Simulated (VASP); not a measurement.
Here is a VASP 6.6.1 calculation.

INCAR

```
ALGO     = Normal         # electronic algorithm
EDIFF    = 1E-6           # SCF threshold, eV
EDIFFG   = -0.01          # ionic threshold
ENCUT    = 520            # plane-wave cutoff, eV
GGA      = PE             # functional
IBRION   = 2              # ionic algorithm
ISIF     = 2              # what is computed and relaxed
ISMEAR   = -5             # smearing method
LASPH    = True           # aspherical terms in the spheres
LCHARG   = False          # write CHGCAR
LREAL    = False          # projectors in reciprocal space
LWAVE    = False          # write WAVECAR
NELM     = 80             # most SCF steps
NSW      = 60             # ionic steps
PREC     = Accurate       # precision mode
SIGMA    = 0.05           # smearing width, eV
```

KPOINTS

```
k-points
0
Gamma
  9 9 6
```

Contents of POSCAR:

```
CdH2O2
1.0
    3.5155259648      0.0000000000      0.0000000000
   -1.7577629824      3.0445347932      0.0000000000
    0.0000000000      0.0000000000      4.6429792900
Cd O H
1 2 2
Selective dynamics
Direct
    0.0027120000     -0.0035450000     -0.0038540000  F F F
    0.3425210000      0.6737670000      0.2379760000  T T T
    0.6763560000      0.3421080000      0.7623490000  T T T
    0.3332400000      0.6665750000      0.4470710000  T T T
    0.6620610000      0.3338600000      0.5561040000  T T T
```

Potentials or basis: VASP PAW PBE potentials, release 64 (Cd, O, H).

The run is started by

```bash
$ cat potpaw_PBE.64/Cd/POTCAR potpaw_PBE.64/O/POTCAR potpaw_PBE.64/H/POTCAR > POTCAR
$ mpirun -np 1 vasp_std > vasp.out
```

(1) What does it give for the band gap on the k mesh?

(2) What does it give for the energy gained by relaxing?

Results:

(1) 1.72 eV, indirect (least direct gap 2.06 eV).

(2) 3.7 meV/atom.

Caveat: an odd mesh through Γ misses points on the zone boundary, where band edges often lie.

The PBE relaxation behind this (5 atoms in its input) took 34 min (wall time) on one MPI rank of Intel Xeon Platinum 8259CL (Skylake/Cascade Lake). The host was shared with other jobs.
